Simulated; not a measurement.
Run times of several calculations on AlH₄NF₄

Cell: 40 atoms, space group P4_2/mbc, a = 5.056 Å, b = 5.056 Å, c = 12.711 Å, α = 90.00°, β = 90.00°, γ = 90.00°.

All runs are DFT with the program on 1 thread of Intel Xeon Platinum 8259CL CPU @ 2.50GHz (Skylake/Cascade Lake) (x86_64; 16 cores open to the job, memory cap 3.0 GiB, no GPU), a shared host.

Question: Rank the runs by wall time, shortest first.
A. relaxation of the ions, PBE, 420 eV, 4×4×2 k-points, smearing 0.02 eV
B. dielectric tensor by linear response, PBE, 420 eV, 4×4×2 k-points, fixed occupations
C. core holes on 4 sites, PBE, 420 eV, 4×4×2 k-points, fixed occupations

Answer: A (2.4 min, 0.86 GiB), B (9.2 min, 2.1 GiB), C (13 min, 1.5 GiB).
